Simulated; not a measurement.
Runs of the program on Mg3Sb2. It takes space group P-3m1 (No. 164, trigonal). Conventional cell: a = 4.582 Å, b = 4.582 Å, c = 7.244 Å, α = 90.00°, β = 90.00°, γ = 120.00°. Sb (site symmetry 3m) has 7 Mg at 2.82 to 3.15 Å as nearest neighbours. Mg (site symmetry -3m) is surrounded by 6 Sb at 3.15 Å. Around Mg (site symmetry 3m) lie 4 Sb at 2.82 to 2.86 Å.

| task | potentials or basis | cell | k mesh | cutoff (eV) | smearing | basis error allowed | mesh quality | gap on the mesh (eV) | pressure (GPa) | largest force (eV/Å) |
| --- | --- | --- | --- | --- | --- | --- | --- | --- | --- | --- |
| single point | all-electron LAPW, scalar-relativistic | atoms moved at random, drawn with an rms of 0.05 Å | 7 × 7 × 4 | 215 | fermi-dirac 0.05 eV | 0.001 eV/atom | not flagged | 0.39 | 1.2 | 0.78 |
| single point | all-electron LAPW, scalar-relativistic | as given | 4 × 4 × 2 | 181 | fermi-dirac 0.03 eV | 0.002 eV/atom | coarse | 0.50 | 1.0 | (a) |
| single point | all-electron LAPW, scalar-relativistic | as given | 7 × 7 × 4 | 198 | fermi-dirac 0.05 eV | 0.001 eV/atom | not flagged | 0.36 | 0.9 | 0.48 |
| phonons | all-electron LAPW, scalar-relativistic | as given | 7 × 7 × 4 | 196 | fermi-dirac 0.05 eV | 0.002 eV/atom | not flagged | 0.36 | - | 0.48 |
| dielectric tensor | all-electron PAW datasets made for the crystal | as given | 7 × 7 × 4 | 270 | fixed | - | not flagged | 0.36 | - | - |

Alike in all rows: level PBE; no spin polarisation.

Question: Fill in the values left out.

Answer: (a) 0.46.

Caveats: some runs use coarse meshes; spin-orbit coupling is left out, which moves the levels of the heavy elements; an odd mesh through Γ misses points on the zone boundary, where band edges often lie (some runs).

A k mesh can miss the band edges, and the runs leave out spin-orbit coupling on Sb.

The runs don't all hold the same shells in valence.

Timing: 5 timed runs behind this took 2.6 to 91 s of wall time each (median 46 s), on 4 threads of Intel Xeon Platinum 8259CL (Skylake/Cascade Lake). For example: PBE single point (3 runs, 5 atoms), 2.6 to 46 s each; PBE phonon run, 91 s. Launch command: `dft run input.yaml --threads 4 --pin off --max-ram 12288MiB --backend cpu --events-out ev --progress --plain --runs-dir out`. The times give a sense of scale, and aren't a controlled comparison. The hosts were shared with other jobs. The program was a development build.
